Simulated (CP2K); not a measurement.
Crystal: Al2O3.

```
Al O
1.0
     5.28129    0.00000    0.00000
     2.16224    4.81838    0.00000
    -1.83722   -1.18928    4.65786
Al O
4 6
Direct
  0.74202 0.92725 0.41896
  0.25798 0.07275 0.58104
  0.92725 0.74202 0.91896
  0.07275 0.25798 0.08104
  0.39269 0.18062 0.35495
  0.95736 0.04264 0.25000
  0.81938 0.60731 0.14505
  0.60731 0.81938 0.64505
  0.04264 0.95736 0.75000
  0.18062 0.39269 0.85495
```

The cell comes from a database or a generator and needn't be the stable form of this composition.

Base run:

```yaml
Program: CP2K 2026.2
Functional: PBE
Potentials_or_basis: GTH_POTENTIALS Al GTH-PADE-q3, O GTH-PADE-q6; DZVP-MOLOPT-SR-GTH basis
Density_cutoff: 8163 eV
k_mesh: 5 × 5 × 5
Occupations: fermi-dirac, width 0.05 eV
Spin: no spin polarisation
```

Its results: band gap on the k mesh 4.68 eV, direct; pressure -6.3 GPa; largest force 0.376 eV/Å.

Q: After a change of settings the same cell gave: band gap on the k mesh 4.61 eV, direct; pressure 0.2 GPa; largest force 0.059 eV/Å. Which change was it?
A. potentials or basis from GTH_POTENTIALS Al GTH-PADE-q3, O GTH-PADE-q6; DZVP-MOLOPT-SR-GTH basis to GTH_POTENTIALS Al GTH-PBE-q3, O GTH-PBE-q6; DZVP-MOLOPT-SR-GTH basis; potentials from Al GTH-PADE-q3 of GTH_POTENTIALS, O GTH-PADE-q6 of GTH_POTENTIALS to Al GTH-PBE-q3 of GTH_POTENTIALS, O GTH-PBE-q6 of GTH_POTENTIALS
B. potentials or basis from GTH_POTENTIALS Al GTH-PADE-q3, O GTH-PADE-q6; DZVP-MOLOPT-SR-GTH basis to POTENTIAL_UZH Al GTH-SCAN-q3, O GTH-SCAN-q6; DZVP-MOLOPT-SR-GTH basis; potentials from Al GTH-PADE-q3 of GTH_POTENTIALS, O GTH-PADE-q6 of GTH_POTENTIALS to Al GTH-SCAN-q3 of POTENTIAL_UZH, O GTH-SCAN-q6 of POTENTIAL_UZH
C. potentials or basis from GTH_POTENTIALS Al GTH-PADE-q3, O GTH-PADE-q6; DZVP-MOLOPT-SR-GTH basis to POTENTIAL_UZH Al GTH-PBE0-q3, O GTH-PBE0-q6; DZVP-MOLOPT-SR-GTH basis; potentials from Al GTH-PADE-q3 of GTH_POTENTIALS, O GTH-PADE-q6 of GTH_POTENTIALS to Al GTH-PBE0-q3 of POTENTIAL_UZH, O GTH-PBE0-q6 of POTENTIAL_UZH

A: A.

Caveats: the basis of atomic orbitals isn't converged, which shifts pressures, moduli and gaps; the potentials were made for another functional, which shifts forces and pressure (some runs).

Cost: 5 timed runs behind this (PBE single point; inputs of 10 atoms) took 63 to 66 s of wall time each (median 66 s), on one thread of Arm Neoverse V1. Launch command: `OMP_NUM_THREADS=1 cp2k.psmp -i al2o3_scf.inp -o al2o3_scf.out`. The hosts were shared, so the times are rough.
